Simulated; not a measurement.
## Relaxing Ba₂CuHgO₄

All numbers below come from an electronic-structure code, DFT PBE, scalar-relativistic, plane waves, PAW. Cutoff 420 eV, Γ-centred k mesh, Gaussian smearing, collinear spin, first started from parallel moments.

This is the end of a relaxation of cell and atoms.

```yaml
crystal:
  lattice:
    - [3.92052, 0.00000, 0.00000]
    - [0.00000, 3.92052, 0.00000]
    - [0.00000, 0.00000, 9.76719]
  atoms:
    - { symbol: Ba, position: [0.50000, 0.50000, 0.69509] }
    - { symbol: Ba, position: [0.50000, 0.50000, 0.30491] }
    - { symbol: Cu, position: [0.00000, 0.00000, 0.50000] }
    - { symbol: Hg, position: [0.00000, 0.00000, 0.00000] }
    - { symbol: O, position: [0.00000, 0.00000, 0.79580] }
    - { symbol: O, position: [0.00000, 0.00000, 0.20420] }
    - { symbol: O, position: [0.00000, 0.50000, 0.50000] }
    - { symbol: O, position: [0.50000, 0.00000, 0.50000] }
```

Energies over the elements count from the elements' standard structures at the same level (O₂ as a molecule), with no empirical corrections.

Q: What space group does it have?

A: P4/mmm (No. 123). Conventional cell: a = 3.921 Å, c = 9.767 Å. Ba has 4 O at 2.73 Å and 4 O at 2.94 Å (next Cu at 3.36 Å); around Cu lie 4 O at 1.96 Å; Hg has 2 O at 1.99 Å; O on Wyckoff site g (2 atoms of the primitive cell) is coordinated by 1 Hg at 1.99 Å.

Q: What is its formation energy per atom?

A: -1.63 eV/atom.

Q: Is it a metal?

A: Yes, bands cross the Fermi level on the 10×10×4 mesh.

Q: What net moment does it keep?

A: 0.00 μB per atom, with site moments up to 0.00 μB.

The final run used a 10×10×4 mesh on its 8-atom cell and 0.10 eV smearing. For metals, differences of a few meV/atom aren't resolved. Spin–orbit coupling is left out.

Cost: 2 runs of about 11 core-minutes in all, on Arm Neoverse V2 (shared hosts).